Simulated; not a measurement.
NbB2:

```
Nb B
1.0
     3.08600    0.00000    0.00000
    -1.54300    2.67255    0.00000
     0.00000    0.00000    3.30600
Nb B
1 2
Cartesian
  0.0000 0.0000 0.0000
  1.5430 0.8909 1.6530
  0.0000 1.7817 1.6530
```

Base run:

```yaml
Program: an electronic-structure code
Functional: PBEsol
Potentials_or_basis: built-in PAW
Cutoff: 420 eV
Density_cutoff: 1680 eV
k_mesh: 7 × 7 × 6
Occupations: fermi-dirac, width 0.05 eV
Spin: spin-orbit coupling, no magnetisation
```

Its results: band gap on the k mesh none (metal or under the smearing width); pressure 0.6 GPa.

**Question.** The run is repeated on the same cell with these changes: functional from PBEsol to r2SCAN; cutoff from 420 eV to 500 eV; density cutoff from 1680 eV to 2000 eV. What comes out?

**Answer.** Band gap on the k mesh none (metal or under the smearing width); pressure 5.0 GPa.

Caveats: the PAW data sets come from PBE, with cores solved anew for the run's functional, which leaves a small shift of forces and pressure.

Not every run made on this cell is shown here.

Of two timed runs behind this (inputs of 3 atoms), the shorter took 5.8 s of wall time and the longer 6.1 s, on 2 threads of AMD EPYC 9R45 (Zen 5) or Intel Xeon Platinum 8375C (Ice Lake). The hosts were shared, and the program was a development build.
